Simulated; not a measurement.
# Zr2Au: frozen-core PAW against all-electron methods

```
Zr Au
1.0
    -1.63600    1.63600    5.75000
     1.63600   -1.63600    5.75000
     1.63600    1.63600   -5.75000
Zr Au
2 1
Direct
  0.34000 0.34000 0.00000
  0.66000 0.66000 0.00000
  0.00000 0.00000 0.00000
```

Atoms are numbered in the order listed.

The cell comes from COD entry 1510330, which wasn't checked; take it as a given geometry.

Spin polarisation is left out, and whether a magnetic state lies lower isn't shown here.

No spin–orbit coupling, which matters for the heavy atoms here.

All numbers are computed: DFT, PBE, PAW with the program's default frozen-core files, scalar-relativistic; DFT, PBE, all-electron PAW with datasets made for the crystal, scalar-relativistic; DFT, PBE, all-electron LAPW, scalar-relativistic.

For PAW: a Γ-centred 17×17×17 k mesh, Fermi–Dirac smearing of 0.05 eV, cutoff 420 eV, no spin polarisation. The crystal-made all-electron datasets (AE datasets) take a cutoff of 260 eV at this cell. LAPW targets a basis error of 0.5 meV/atom. The runs share mesh, smearing and spin set-up. Plane-wave (PAW) pressures include the program's estimate of the Pulay term.

Stress and pressure are positive in compression.

Spin–orbit coupling is left out, which moves gradients at and beside heavy atoms by some per cent and at worst by a factor of two.

In a metal, gradients converge slowly with the k mesh: the values move by tens of per cent from one mesh to another, at times in sign, so only the comparison on one mesh counts.

Levels count from the Fermi level.

| quantity | PAW | AE datasets | LAPW |
| --- | --- | --- | --- |
| pressure (GPa) | 5.01 | 5.02 | 5.02 |
| stress xx (GPa) | 4.92 | 4.94 | 4.93 |
| stress zz (GPa) | 5.18 | 5.19 | 5.18 |
| force on Zr1, z (eV/Å) | -0.074 | -0.072 | -0.072 |
| highest filled level at N (eV) | -0.959 | -0.959 | -0.959 |
| lowest empty level at N (eV) | 0.390 | 0.390 | 0.390 |
| highest filled level at Γ (eV) | -0.583 | -0.583 | -0.583 |
| lowest empty level at Γ (eV) | 0.609 | 0.610 | 0.609 |
| highest filled level at P (eV) | -1.935 | -1.934 | -1.934 |
| lowest empty level at P (eV) | 0.408 | 0.408 | 0.408 |
| field gradient Vzz at Zr1 (10²¹ V/m²) | 0.64 | 0.63 | – |
| field gradient Vzz at Au3 (10²¹ V/m²) | -19.83 | -20.34 | – |

PAW's pressure differs from the LAPW value by about 0.01 GPa or less.

Run times: 3 timed runs behind this (inputs of 3 atoms) took 64 s to 6.7 min of wall time each, on one thread of Arm Neoverse V2. Launch command: `dft run input.yaml --threads 1 --pin off --max-ram 3072MiB --backend cpu --events-out ev --progress --plain --runs-dir out`. The hosts were shared, and the program was a development build.
